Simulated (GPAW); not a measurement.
# ZnO (zincite) (P6_3mc) in GPAW: further runs

The runs below take ZnO (zincite) through single point, relaxation of cell and atoms, with PBE, RPBE, r2SCAN, RPBE+D3(BJ).

All numbers are computed with GPAW 26.7.0; they aren't measurements. Logs are shortened: lines on timing, memory, paths and dates and some standing lists are left out, and cuts for length are marked. The log counts tension as positive stress, the text compression.

**What was measured.**

“Electronic structure of alkaline earth and post-transition metal oxides”, 2009, arxiv:0908.1581 quotes, for a bulk crystal of ZnO: band gap 3.37 eV.

The results are compared with them further down.

## Step 1: Starting point

Symmetry: P6_3mc, No. 186, hexagonal system. Conventional cell: a = 3.249 Å, b = 3.249 Å, c = 5.206 Å, α = 90.00°, β = 90.00°, γ = 120.00°. Zn (site symmetry 3m) has 4 O at 1.97 to 1.98 Å as nearest neighbours. O (site symmetry 3m) has 4 Zn at 1.97 to 1.98 Å as nearest neighbours.

## Step 2: Single point, PBE

run.py

```python
from ase import Atoms
from ase.dft.bandgap import bandgap
from ase.io import write
from ase.units import GPa
from gpaw import GPAW, PW

atoms = Atoms(['Zn', 'Zn', 'O', 'O'],
              cell=[[3.249308, 0.0, 0.0],
                    [-1.624654, 2.8139832727, 0.0],
                    [0.0, 0.0, 5.205709]],
              scaled_positions=[[0.6666666667, 0.3333333333, 0.0],
                                [0.3333333333, 0.6666666667, 0.5],
                                [0.3333333333, 0.6666666667, 0.87901],
                                [0.6666666667, 0.3333333333, 0.37901]],
              pbc=True)

calc = GPAW(mode=PW(600),
            xc='PBE',
            kpts={'size': (8, 8, 4), 'gamma': True},
            occupations={'name': 'fermi-dirac', 'width': 0.05},
            nbands=31,
            maxiter=120,
            txt='gpaw.txt')
atoms.calc = calc
energy = atoms.get_potential_energy()
forces = atoms.get_forces()
stress = atoms.get_stress()
calc.write('gs.gpw')
write('result.traj', atoms)
print(f'Energy: {energy:.6f} eV')
print('Forces (eV/A):')
print(forces.round(4))
print('Stress (GPa):', (stress / GPa).round(3))
print('Fermi level:', round(calc.get_fermi_level(), 4), 'eV')
print(f'Gap: {bandgap(calc)[0]:.4f} eV, direct: {bandgap(calc, direct=True)[0]:.4f} eV')
```

Potentials or basis: GPAW PAW data sets (gpaw-data 1.2.1), pw.

Run with:

```
$ OMP_NUM_THREADS=1 python run.py
```

gpaw.txt:

```text
__  _  _
 | _ |_)|_||  |
 |__||  | ||/\| - 26.7.0

Input parameters:
  mode=PW(ecut=600.0),
  kpts=MonkhorstPack(size=(8, 8, 4), gamma=True),
  maxiter=120,
  nbands=31,
  occupations=Occupations(name='fermi-dirac', width=0.05),
  xc=XC(name='PBE')

Diagonalizing LCAO Hamiltonian
Converting LCAO to pw mode

        O

        Zn

           O

           Zn

Atoms  # Å, Bohr magnetons
|   | symbol |         x |        y |        z |    initial magnetic moments |
|---|--------|-----------|----------|----------|-----------------------------|
| 0 |     Zn |  1.624654 | 0.937994 | 0.000000 | ( 0.0000,  0.0000,  0.0000) |
| 1 |     Zn | -0.000000 | 1.875989 | 2.602854 | ( 0.0000,  0.0000,  0.0000) |
| 2 |      O | -0.000000 | 1.875989 | 4.575870 | ( 0.0000,  0.0000,  0.0000) |
| 3 |      O |  1.624654 | 0.937994 | 1.973016 | ( 0.0000,  0.0000,  0.0000) |

Unit cell  # Å
| periodic |         x |        y |        z |  lengths |     angles |
|----------|-----------|----------|----------|----------|------------|
|      yes |  3.249308 | 0.000000 | 0.000000 | 3.249308 |  90.000000 |
|      yes | -1.624654 | 2.813983 | 0.000000 | 3.249308 |  90.000000 |
|      yes |  0.000000 | 0.000000 | 5.205709 | 5.205709 | 120.000000 |

Number of symmetries: 6
Symmetry operations  # r_c * U_cc + t_c -> r_c
|   | kind |            matrix            |
|---|------|------------------------------|
| 0 |  σ   |  1, 1, 0,  0,-1, 0,  0, 0, 1 |
| 1 |  E   |  1, 0, 0,  0, 1, 0,  0, 0, 1 |
| 2 |  C3  |  0, 1, 0, -1,-1, 0,  0, 0, 1 |
| 3 |  σ   |  0,-1, 0, -1, 0, 0,  0, 0, 1 |
| 4 |  σ   | -1, 0, 0,  1, 1, 0,  0, 0, 1 |
| 5 |  C3  | -1,-1, 0,  1, 0, 0,  0, 0, 1 |

BZ-sampling:
  Number of BZ points: 256
  Number of IBZ points: 35

  Monkhorst-Pack size: [8, 8, 4]
  Monkhorst-Pack shift: [0.0625, 0.0625, 0.125]

K-points  # in reciprocal-cell coordinates
|     |                                coordinates |     weight |
|-----|--------------------------------------------|------------|
|   0 | (  0.00000000,   0.00000000,   0.00000000) | 0.00390625 |
|   1 | (  0.00000000,   0.00000000,   0.25000000) | 0.00781250 |
|   2 | (  0.00000000,   0.00000000,   0.50000000) | 0.00390625 |
|   3 | (  0.12500000,   0.00000000,  -0.25000000) | 0.02343750 |
|   4 | (  0.12500000,   0.00000000,   0.00000000) | 0.02343750 |
|   5 | (  0.12500000,   0.00000000,   0.25000000) | 0.02343750 |
|   6 | (  0.12500000,   0.00000000,   0.50000000) | 0.02343750 |
|   7 | (  0.25000000,  -0.12500000,   0.00000000) | 0.02343750 |
|   8 | (  0.25000000,  -0.12500000,   0.25000000) | 0.04687500 |
|   9 | (  0.25000000,  -0.12500000,   0.50000000) | 0.02343750 |
| ... |                                            |            |
|  34 | (  0.50000000,   0.50000000,   0.50000000) | 0.01171875 |

Plane wave coefficients: 1616
Cutoff: 600.0 eV

Spin-components: 1 (collinear spins)
Bands:           31
Projectors:      22
Spin-degeneracy: 2
Datatype:        complex128

Parallelization:
  kpt:    1
  domain: 1
  band:   1

Density:
  Valence electrons: 36.0
  Components: 1
  Grid points: [20 20 30]
  Charge: 0.0  # |e|

Potential:
  Grid points: [20 20 30]

species:
  Zn:
    name:    Zinc
    Z:       30.0
    valence: 12
    core:    18
    charge:  0.0  # [|e|]
    compensation charges:
      type: gauss
      rc: 0.37  # [Å]
      lmax: 2
    cutoffs:
      filter: 2.14  # [Å]
      core: 2.28  # [Å]
    projectors
    | kind |    occ | energy [eV] | rcut [Å] |
    |------|--------|-------------|----------|
    |   4s |  2.000 |      -5.977 |    1.286 |
    |   4p |  0.000 |      -1.117 |    1.270 |
    |   3d | 10.000 |     -10.142 |    1.180 |
    |    s |        |      21.234 |    1.286 |
    |    p |        |      26.095 |    1.270 |
    |    d |        |      17.070 |    1.180 |

    Using partial waves for Zn as LCAO basis

  O:
    name:    Oxygen
    Z:       8.0
    valence: 6
    core:    2
    charge:  0.0  # [|e|]
    compensation charges:
      type: gauss
      rc: 0.21  # [Å]
      lmax: 2
    cutoffs:
      filter: 1.17  # [Å]
      core: 0.83  # [Å]
    projectors
    | kind |    occ | energy [eV] | rcut [Å] |
    |------|--------|-------------|----------|
    |   2s |  2.000 |     -23.961 |    0.688 |
    |   2p |  4.000 |      -9.029 |    0.598 |
    |    s |        |       3.251 |    0.688 |
    |    p |        |      18.182 |    0.598 |
    |    d |        |       0.000 |    0.619 |

    Using partial waves for O as LCAO basis

Reference energy: -101804.357908  # eV

eigensolver:
  PPCG
  Converge bands: occupied
  niter=2

density mixing:
  MSR1-Mixer
  Pratt-step length: 0.05
  Maximum mixing coefficient: 0.75
  Old densities: 10
  SVD Regularization: 0.005
  Good broyden scale: 1.0
  Trust region scale: 1.0
  Backstep threshold: 4.0
  History deletion threshold: 6.0
  Fourier metric: weight=20.0, sigma=0.015

occupation numbers:
  Fermi-Dirac:
    width: 0.0500  # eV

poisson solver:
  ecut: 4800.0  # eV

xc functional:
  name: PBE with 2 nearest neighbor stencil

convergence criteria:
- Maximum [total energy] change in last 3 cyles: 0.0005 eV / valence electron
- Maximum integral of absolute [dens]ity change: 0.0001 electrons / valence electron
- Maximum integral of absolute [eigenst]ate change: 4e-08 eV^2 / valence electron
maximum number of iterations: 120

SCF iterations
|iter     | |      energy | eigst |  dens |
|---------|-|-------------|-------|-------|
|iter:   1| |  -21.405004 | +0.20 |       |
|iter:   2| |  -20.510934 | -1.54 | -0.99 |
|iter:   3| |  -18.321178 | -0.45 | -1.04 |
|iter:   4| |  -18.316518 | -3.04 | -1.62 |
|iter:   5| |  -18.321154c| -2.64 | -1.88 |
|iter:   6| |  -18.321279c| -4.48 | -2.94 |
|iter:   7| |  -18.321407c| -5.26 | -3.29 |
|iter:   8| |  -18.321433c| -5.66 | -3.65 |
|iter:   9| |  -18.321433c| -7.11 | -4.37c|
|iter:  10| |  -18.321433c| -8.31c| -4.82c|

Converged in 10 steps
Energy contributions relative to reference atoms: (reference = -101804.357908)

Energy contributions:
  Kinetic:          42.061673
  Coulomb:         -36.528139
  Zero:              0.256510
  External:          0.000000
  Xc:              -24.111474
  Entropy:          -0.000005
  Spinorbit:         0.000000
  ----------------------------
  Free energy:     -18.321435
  Extrapolated:    -18.321433

dipole moment: (-0.000000, 0.000001, -8.242772)  # |e|*Ang

Fermi level: 4.344
Eigenvalues  # (at kpt = [0.000, 0.000, 0.000])
| band index |      eig [eV] | occ [0-2] |
|------------|---------------|-----------|
|          0 |       -14.141 |     2.000 |
|        ... |               |           |
|         10 |        -0.366 |     2.000 |
|         11 |        -0.366 |     2.000 |
|         12 |        -0.099 |     2.000 |
|         13 |         3.108 |     2.000 |
|         14 |         3.108 |     2.000 |
|         15 |         3.845 |     2.000 |
[... 8 lines left out ...]
|         24 |        18.038 |     0.000 |
|         25 |        18.038 |     0.000 |
|        ... |               |           |
|         30 |        23.814 |     0.000 |

Gap: 0.793 eV
Transition (v -> c):
  (s=0, k=0, n=17, [0.00, 0.00, 0.00]) -> (s=0, k=0, n=18, [0.00, 0.00, 0.00])
No difference between direct/indirect transitions

Forces  # eV/Ang
|        x |        y |        z |
|----------|----------|----------|
| -0.00000 |  0.00000 | -0.07099 |  # Zn   0
|  0.00000 | -0.00000 | -0.07100 |  # Zn   1
| -0.00000 |  0.00000 |  0.07452 |  # O    2
| -0.00000 |  0.00000 |  0.07452 |  # O    3

Stress tensor  # eV/Ang^3
|         x |         y |         z |
|-----------|-----------|-----------|
| -0.004365 |  0.000000 |  0.000000 |
|  0.000000 | -0.004365 |  0.000000 |
|  0.000000 |  0.000000 | -0.015016 |

# Writing to gs.gpw (mode='')
```

Wall time 74 s (1 thread of Intel Xeon at 2.50GHz (Skylake/Cascade Lake), shared host); peak memory 0.18 GiB.

What came out:

| Quantity | Value |
| --- | --- |
| Free energy | -18.3214 eV |
| Pressure | 1.3 GPa |
| Largest force | 0.075 eV/Å |
| Band gap on the k mesh | 0.79 eV, direct |

Forces in eV/Å, atoms in the order of the input:
```
Zn   0.000  0.000 -0.071
Zn   0.000  0.000 -0.071
O    0.000  0.000  0.075
O    0.000  0.000  0.075
```

Stress tensor (GPa, compression positive):
```
0.70 0.00 0.00
0.00 0.70 0.00
0.00 0.00 2.41
```

Caveat: the cutoff is short for stress and forces, so pressures can be off by a GPa or more.

## Step 3: Relaxation of cell and atoms, RPBE

run.py

```python
from ase.filters import FrechetCellFilter
from ase.io import read, write
from ase.optimize import LBFGS
from gpaw import GPAW, PW

atoms = read('ZnO.cif')

calc = GPAW(mode=PW(800),
            xc='RPBE',
            kpts={'size': (6, 6, 3), 'gamma': True},
            occupations={'name': 'fermi-dirac', 'width': 0.05},
            nbands=31,
            convergence={'density': 1e-06, 'energy': 1e-06, 'eigenstates': 1e-10},
            maxiter=150,
            txt='gpaw.txt')
atoms.calc = calc
opt = LBFGS(FrechetCellFilter(atoms), trajectory='relax.traj', logfile='-')
done = opt.run(fmax=0.05, steps=40)
calc.write('gs.gpw')
write('result.traj', atoms)
print('Converged:', done)
print('Cell:', atoms.cell.cellpar().round(4))
print('Volume:', round(atoms.get_volume(), 4))
print(atoms.get_scaled_positions().round(5))
```

ZnO.cif

```cif
data_ZnO
_cell_length_a 3.24930800
_cell_length_b 3.24930800
_cell_length_c 5.20570900
_cell_angle_alpha 90.00000000
_cell_angle_beta 90.00000000
_cell_angle_gamma 120.00000000
_space_group_name_H-M_alt 'P1'
_space_group_name_Hall 'P 1'
_space_group_IT_number 1
loop_
_space_group_symop_operation_xyz
'x,y,z'
loop_
_atom_site_label
_atom_site_type_symbol
_atom_site_symmetry_multiplicity
_atom_site_Wyckoff_symbol
_atom_site_fract_x
_atom_site_fract_y
_atom_site_fract_z
_atom_site_occupancy
Zn1 Zn 1 a 0.6666666667 0.3333333333 0.0000000000 1
Zn2 Zn 1 a 0.3333333333 0.6666666667 0.5000000000 1
O1 O 1 a 0.3333333333 0.6666666667 0.8790100000 1
O2 O 1 a 0.6666666667 0.3333333333 0.3790100000 1
```

Potentials or basis: the program's PAW data sets (release 1.2.1) made for this functional, pw.

Run with:

```
$ OMP_NUM_THREADS=1 python run.py
```

gpaw.txt:

```text
__  _  _
 | _ |_)|_||  |
 |__||  | ||/\| - 26.7.0

Input parameters:
  mode=PW(ecut=800.0),
  convergence={'density': 1e-06, 'energy': 1e-06, 'eigenstates': 1e-10},
  kpts=MonkhorstPack(size=(6, 6, 3), gamma=True),
  maxiter=150,
  nbands=31,
  occupations=Occupations(name='fermi-dirac', width=0.05),
  xc=XC(name='RPBE')

Diagonalizing LCAO Hamiltonian
Converting LCAO to pw mode

        O

        Zn

           O

           Zn

Atoms  # Å, Bohr magnetons
|   | symbol |         x |        y |        z |    initial magnetic moments |
|---|--------|-----------|----------|----------|-----------------------------|
| 0 |     Zn |  1.624654 | 0.937994 | 0.000000 | ( 0.0000,  0.0000,  0.0000) |
| 1 |     Zn | -0.000000 | 1.875989 | 2.602854 | ( 0.0000,  0.0000,  0.0000) |
| 2 |      O | -0.000000 | 1.875989 | 4.575870 | ( 0.0000,  0.0000,  0.0000) |
| 3 |      O |  1.624654 | 0.937994 | 1.973016 | ( 0.0000,  0.0000,  0.0000) |

Unit cell  # Å
| periodic |         x |        y |        z |  lengths |     angles |
|----------|-----------|----------|----------|----------|------------|
|      yes |  3.249308 | 0.000000 | 0.000000 | 3.249308 |  90.000000 |
|      yes | -1.624654 | 2.813983 | 0.000000 | 3.249308 |  90.000000 |
|      yes |  0.000000 | 0.000000 | 5.205709 | 5.205709 | 120.000000 |

Number of symmetries: 6
Symmetry operations  # r_c * U_cc + t_c -> r_c
|   | kind |            matrix            |
|---|------|------------------------------|
| 0 |  σ   |  1, 1, 0,  0,-1, 0,  0, 0, 1 |
| 1 |  E   |  1, 0, 0,  0, 1, 0,  0, 0, 1 |
| 2 |  C3  |  0, 1, 0, -1,-1, 0,  0, 0, 1 |
| 3 |  σ   |  0,-1, 0, -1, 0, 0,  0, 0, 1 |
[... 449 lines left out ...]
|        x |       y |        z |
|----------|---------|----------|
| -0.00000 | 0.00000 | -0.05810 |  # Zn   0
|  0.00000 | 0.00000 | -0.05829 |  # Zn   1
| -0.00000 | 0.00000 |  0.05844 |  # O    2
|  0.00000 | 0.00000 |  0.05814 |  # O    3

Interpolating wave functions to new cell
[... 412 lines left out ...]
SCF iterations
|iter     | |      energy | eigst |  dens |
|---------|-|-------------|-------|-------|
|iter:   1| |  -16.968988 | -2.18 |       |
|iter:   2| |  -16.967837 | -3.99 | -2.43 |
|iter:   3| |  -16.965601 | -3.96 | -2.50 |
|iter:   4| |  -16.965824 | -5.56 | -3.23 |
|iter:   5| |  -16.965927 | -6.08 | -3.50 |
|iter:   6| |  -16.965932 | -6.68 | -4.17 |
|iter:   7| |  -16.965933c| -7.61 | -4.83 |
|iter:   8| |  -16.965933c| -8.55 | -5.35 |
|iter:   9| |  -16.965933c| -9.47 | -5.78 |
|iter:  10| |  -16.965933c| -9.73 | -6.03c|
|iter:  11| |  -16.965933c|-10.22c| -6.70c|

Converged in 11 steps
Energy contributions relative to reference atoms: (reference = -101820.179547)

Energy contributions:
  Kinetic:          35.854905
  Coulomb:         -32.097338
  Zero:              0.470303
  External:          0.000000
  Xc:              -21.193797
  Entropy:          -0.000010
  Spinorbit:         0.000000
  ----------------------------
  Free energy:     -16.965938
  Extrapolated:    -16.965933
[... 28 lines left out ...]
Gap: 0.790 eV
Transition (v -> c):
  (s=0, k=0, n=17, [0.00, 0.00, 0.00]) -> (s=0, k=0, n=18, [0.00, 0.00, 0.00])
No difference between direct/indirect transitions

Stress tensor  # eV/Ang^3
|         x |         y |        z |
|-----------|-----------|----------|
| -0.001548 | -0.000000 | 0.000000 |
| -0.000000 | -0.001548 | 0.000000 |
|  0.000000 |  0.000000 | 0.000401 |

Forces  # eV/Ang
|        x |        y |        z |
|----------|----------|----------|
| -0.00000 |  0.00000 |  0.05092 |  # Zn   0
|  0.00000 |  0.00000 |  0.05091 |  # Zn   1
|  0.00000 |  0.00000 | -0.05101 |  # O    2
|  0.00000 | -0.00000 | -0.05060 |  # O    3
[... 235 lines left out ...]
Forces  # eV/Ang
|        x |        y |        z |
|----------|----------|----------|
|  0.00000 |  0.00000 |  0.04114 |  # Zn   0
|  0.00000 |  0.00000 |  0.04111 |  # Zn   1
| -0.00000 | -0.00000 | -0.04114 |  # O    2
|  0.00000 | -0.00000 | -0.04088 |  # O    3

# Writing to gs.gpw (mode='')
```

stdout:

```text
Step          Energy          fmax
LBFGS:    0      -16.845594        0.869313
LBFGS:    1      -16.871398        0.755983
LBFGS:    2      -16.964675        0.078648
LBFGS:    3      -16.965938        0.052423
LBFGS:    4      -16.966190        0.042298
Converged: True
Cell: [  3.33     3.33     5.3521  90.      90.     120.    ]
Volume: 51.3978
[[0.66667 0.33333 0.99868]
 [0.33333 0.66667 0.49868]
 [0.33333 0.66667 0.88034]
 [0.66667 0.33333 0.38033]]
```

Wall time 79 s (1 thread of Intel Xeon 6975P-C (Granite Rapids), shared host); peak memory 0.23 GiB.

What came out:

| Item | Value |
| --- | --- |
| Free energy | -16.9662 eV |
| Relaxed volume | 12.85 Å³/atom |
| Relaxed cell | a = 3.330 Å, b = 3.330 Å, c = 5.352 Å, α = 90.00°, β = 90.00°, γ = 120.00° |
| Space group after relaxing (to 0.05 Å) | P6_3mc (No. 186) |
| Energy gained by relaxing | 30.1 meV/atom |
| Ionic steps | 5 |
| Pressure after relaxing | 0.0 GPa |
| Largest force after relaxing | 0.041 eV/Å |
| Band gap on the k mesh | 0.79 eV, direct |

Forces in eV/Å, atoms in the order of the input:
```
Zn   0.000  0.000  0.041
Zn   0.000  0.000  0.041
O    0.000  0.000 -0.041
O    0.000  0.000 -0.041
```

Step by step:
```
step  energy change (eV)  largest force (eV/Å)  pressure (GPa)  volume (Å³)
   1              0.0000                0.0838           10.62        47.60
   2             -0.0258                0.0584            9.27        48.00
   3             -0.1191                0.0539            0.87        51.02
   4             -0.1203                0.0510            0.14        51.33
   5             -0.1206                0.0411           -0.02        51.40
```

Final structure:
```cif
data_structure
_symmetry_space_group_name_H-M 'P 1'
_symmetry_Int_Tables_number 1
_cell_length_a 3.3300
_cell_length_b 3.3300
_cell_length_c 5.3521
_cell_angle_alpha 90.000
_cell_angle_beta 90.000
_cell_angle_gamma 120.000
_cell_volume 51.40
loop_
_atom_site_label
_atom_site_type_symbol
_atom_site_fract_x
_atom_site_fract_y
_atom_site_fract_z
_atom_site_occupancy
Zn1 Zn 0.66667 0.33333 0.99868 1
Zn2 Zn 0.33333 0.66667 0.49868 1
O1 O 0.33333 0.66667 0.88034 1
O2 O 0.66667 0.33333 0.38033 1
```

Caveat: the k mesh is coarse; the real-space grid changes only in steps as the cell moves. Zero-point motion and thermal expansion aren't in these numbers.

(Part 1 of 2 ends here.)
